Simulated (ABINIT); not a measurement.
Crystal: VSe2.

```
Se V
1.0
     3.35500    0.00000    0.00000
    -1.67750    2.90552    0.00000
     0.00000    0.00000    6.13400
Se V
2 1
Cartesian
  1.6775 0.9685 4.6005
  0.0000 1.9370 1.5335
  0.0000 0.0000 0.0000
```

| Quantity | Value |
| --- | --- |
| Program | ABINIT 10.8.3 (patched build) |
| Task | single point |
| Functional | PBE |
| Potentials or basis | JTH PAW PBE v2.0 |
| Cutoff | 408 eV |
| k mesh | 9 × 9 × 5 |
| Occupations | fermi-dirac, width 0.05 eV |
| Spin | collinear spin, ferromagnetic start |
| Starting moments | [0.0, 0.0, 2.0] μB |

On this cell: pressure 3.1 GPa; largest force 0.392 eV/Å; net moment 0.68 μB per cell; site moments Se -0.04; V +0.68 μB; band gap on the k mesh none (metal or under the smearing width).

The same run follows on a disturbed copy (atoms moved at random, drawn with an rms of 0.05 Å):

```xyz
3
Lattice="3.3550 0.0000 0.0000 -1.6775 2.9055 0.0000 0.0000 0.0000 6.1340" Properties=species:S:1:pos:R:3 pbc="T T T"
Se    1.7175    0.9077    4.6355
Se    0.0175    1.9247    1.5215
V     0.0390    0.0091   -0.0536
```

Q: What changes?

A: The energy (extrapolated to zero smearing) moves by +25.3 meV/atom; pressure 5.0 GPa; largest force 1.382 eV/Å; net moment 0.70 μB per cell; site moments Se -0.02, -0.05; V +0.68 μB; band gap on the k mesh none (metal or under the smearing width).

Forces on the atoms (eV/Å):
```
Se  -0.046  0.374 -1.329
Se   0.087 -0.035  0.191
V   -0.042 -0.339  1.138
```

Stress tensor (GPa, compression positive):
```
 4.50 -0.12  0.52
-0.12  3.11 -1.54
 0.52 -1.54  7.37
```

Caveats: this functional lacks dispersion, which binds the layers, so the pressure and a relaxed spacing across them are unreliable (some runs).

Of two timed runs behind this (PBE single point; inputs of 3 atoms), the shorter took 1.8 min of wall time and the longer 7 min, on one thread of Arm Neoverse V1. Launch command: `abinit run.abi > log 2>&1`. The hosts were shared with other jobs.
